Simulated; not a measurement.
Write the native input for the program that does the following.

* Task: elastic constants
* Functional: PBE
* Potentials or basis: built-in PAW
* Cutoff: 420 eV (not typed: the program's choice for these potentials)
* k mesh: 7 × 7 × 7
* Occupations: fermi-dirac, width 0.05 eV
* Spin: no spin polarisation
* Atoms under strain: clamped

The system is HgS.

```xyz
2
Lattice="0.0000 2.9259 2.9259 2.9259 0.0000 2.9259 2.9259 2.9259 0.0000" Properties=species:S:1:pos:R:3 pbc="T T T"
Hg    0.0000    0.0000    0.0000
S     4.3888    4.3888    4.3888
```

Measurements of this composition are mostly on another form, of space group No. 152.

The input as run:

input.yaml

```yaml
crystal:
  lattice:
    - [0.0, 2.92585, 2.92585]
    - [2.92585, 0.0, 2.92585]
    - [2.92585, 2.92585, 0.0]
  atoms:
    - { symbol: Hg, position: [0.0, 0.0, 0.0] }
    - { symbol: S, position: [0.75, 0.75, 0.75] }
hamiltonian:
  xc: pbe
  pseudopotentials: { kind: paw }
kpoints:
  mp_grid: { grid: [7, 7, 7] }
scf:
  occupations: { method: fermi_dirac, width: 0.05 }
output:
  forces: true
  stress: true
elastic:
  mode: clamped_ion
  stencil: two_point
```

Potentials or basis: built-in PAW.

Command:

```bash
$ dft run input.yaml --threads 2 --pin off --max-ram 5120MiB --backend cpu --events-out ev --progress --plain --runs-dir out
```

It gave:

```yaml
Pressure: 4.3 GPa
Band_gap_on_the_k_mesh: none (metal or under the smearing width)
Clamped-ion_elastic_constants_C11_C12_C44: 78, 67, 53 GPa
Voigt_bulk_modulus: 70 GPa
```

Caveat: the cell is more than 3 GPa from zero pressure, which shifts response properties; elastic constants of metals need much finer meshes, so these are rough.

Run time: 4.5 s on 2 threads of INTEL(R) XEON(R) PLATINUM 8581C CPU @ 2.30GHz (Emerald Rapids), on a shared host, peak memory 0.45 GiB.
